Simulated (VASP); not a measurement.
# Cu2O (Cuprite): relaxation of cell and atoms with LDA

Cu2O (Cuprite):

```
Cu O
1.0
     4.26000    0.00000    0.00000
     0.00000    4.26000    0.00000
     0.00000    0.00000    4.26000
Cu O
4 2
Direct
  0.75000 0.25000 0.75000
  0.75000 0.75000 0.25000
  0.25000 0.75000 0.75000
  0.25000 0.25000 0.25000
  0.50000 0.50000 0.50000
  0.00000 0.00000 0.00000
```

```
Program                : VASP 6.6.1
Task                   : relaxation of cell and atoms
Functional             : LDA
Potentials or basis    : VASP PAW LDA potentials, release 64 (Cu, O)
Cutoff                 : 600 eV
k mesh                 : 6 × 6 × 6
Occupations            : fermi-dirac, width 0.05 eV
Spin                   : no spin polarisation
Further INCAR settings : ALGO = Normal; EDIFF = 1e-06; IBRION = 2; EDIFFG = -0.01; NSW = 40; ISIF = 3
```

```
Relaxed volume                         : 12.15 Å³/atom
Relaxed cell                           : a = 4.177 Å, b = 4.177 Å, c = 4.177 Å, α = 90.00°, β = 90.00°, γ = 90.00°
Space group after relaxing (to 0.05 Å) : Pn-3m (No. 224)
Energy gained by relaxing              : 18.2 meV/atom
Ionic steps                            : 3
Pressure after relaxing                : 0.0 GPa
Band gap on the k mesh                 : 0.69 eV, direct
```

Step by step:
```csv
step,energy change (eV),largest force (eV/Å),pressure (GPa),volume (Å³)
1,0.0000,0.0000,-7.50,77.31
2,-0.0786,0.0000,4.65,70.76
3,-0.1089,0.0000,-0.05,72.90
```

Final structure:
```yaml
crystal:
  lattice:
    - [4.17750, 0.00000, 0.00000]
    - [0.00000, 4.17750, 0.00000]
    - [0.00000, 0.00000, 4.17750]
  atoms:
    - { symbol: Cu, position: [0.75000, 0.25000, 0.75000] }
    - { symbol: Cu, position: [0.75000, 0.75000, 0.25000] }
    - { symbol: Cu, position: [0.25000, 0.75000, 0.75000] }
    - { symbol: Cu, position: [0.25000, 0.25000, 0.25000] }
    - { symbol: O, position: [0.50000, 0.50000, 0.50000] }
    - { symbol: O, position: [0.00000, 0.00000, 0.00000] }
```

Levels at points of the mesh, in eV from the valence-band top:
```tsv
k point	band 24	band 25	band 26	band 27	band 28	band 29	band 30	band 31	band 32	band 33
(0.00, 0.00, 0.00)	-1.72	-1.72	0.00	0.00	0.00	0.69	1.03	1.03	8.26	8.26
(0.50, 0.00, 0.00)	-1.85	-1.29	-1.29	-0.45	-0.45	2.43	2.43	4.21	4.21	7.68
(0.50, 0.50, 0.00)	-1.62	-1.31	-1.31	-0.73	-0.73	1.95	1.95	3.98	3.98	6.93
(0.50, 0.50, 0.50)	-1.78	-1.08	-0.62	-0.62	-0.62	2.37	2.37	2.37	5.08	5.08
```

It took 2.5 min on 1 thread of Intel(R) Xeon(R) Platinum 8559C (Emerald Rapids), with other jobs on the host, peak memory 0.2 GiB.

A k mesh can miss the band edges. Zero-point motion and thermal expansion aren't in these numbers.
